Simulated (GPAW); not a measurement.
Runs of GPAW 26.7.0 on CaF2 (Fluorite). The structure is cubic, space group Fm-3m (No. 225). The conventional cell has a = 5.462 Å, b = 5.462 Å, c = 5.462 Å, α = 90.00°, β = 90.00°, γ = 90.00°. Ca (site symmetry m-3m) has 8 F at 2.37 Å as nearest neighbours. F (site symmetry -43m) has 4 Ca at 2.37 Å as nearest neighbours. 

```tsv
task	level	potentials or basis	cell	k mesh	band path	band points	gap on the mesh (eV)	pressure (GPa)	V0 of scaled cells (Å³/atom)	B0 (GPa)
band structure	PBEsol	PAW data sets generated in the run's folder for this functional, pw	as given	8 × 8 × 8	GXWKGLUWLK,UX	60	(b)	-3.0	-	-
single point	PBE	GPAW PAW data sets (gpaw-data 1.2.1), pw	as given	8 × 8 × 8	-	-	7.28	1.1	-	-
equation of state	vdW-DF-cx	GPAW PAW data sets (gpaw-data 1.2.1), pw	as given	7 × 7 × 7	-	-	-	-	13.58	(a)
equation of state	PBE	GPAW PAW data sets (gpaw-data 1.2.1), pw	as given	8 × 8 × 8	-	-	-	-	14.02	76
band structure	LDA	the program's PAW data sets (release 1.2.1) made for this functional, pw	as given	8 × 8 × 8	GXWKGLUWLK,UX	60	(c)	-7.6	-	-
band structure	PBE	GPAW PAW data sets (gpaw-data 1.2.1), pw	as given	8 × 8 × 8	GXWKGLUWLK,UX	60	7.28	1.1	-	-
single point	PBE	GPAW PAW data sets (gpaw-data 1.2.1), pw	atoms moved at random, drawn with an rms of 0.05 Å	8 × 8 × 8	-	-	7.26	1.4	-	-
```

Alike in all rows: no spin polarisation; cutoff (eV) 800; smearing fermi-dirac 0.05 eV.

Fill in the values left out.

(a) 82; (b) 7.09; (c) 6.90.

Caveats: the PAW data sets were made with another functional, which shifts forces and pressure a little (some runs).

A k mesh can miss the band edges.

Wall time of the runs with 3 atoms in the input: LDA band structure, 61 s; PBE band structure, 63 s; PBEsol band structure, 65 s; PBE single point (2 runs), 25 s to 3.8 min each; PBE equation of state, 2.6 min; vdW-DF-cx equation of state, 2.6 min. They ran on one thread of Arm Neoverse V1 or Arm Neoverse V2. The times give a sense of scale, and aren't a controlled comparison. The hosts were shared, so the times are rough.
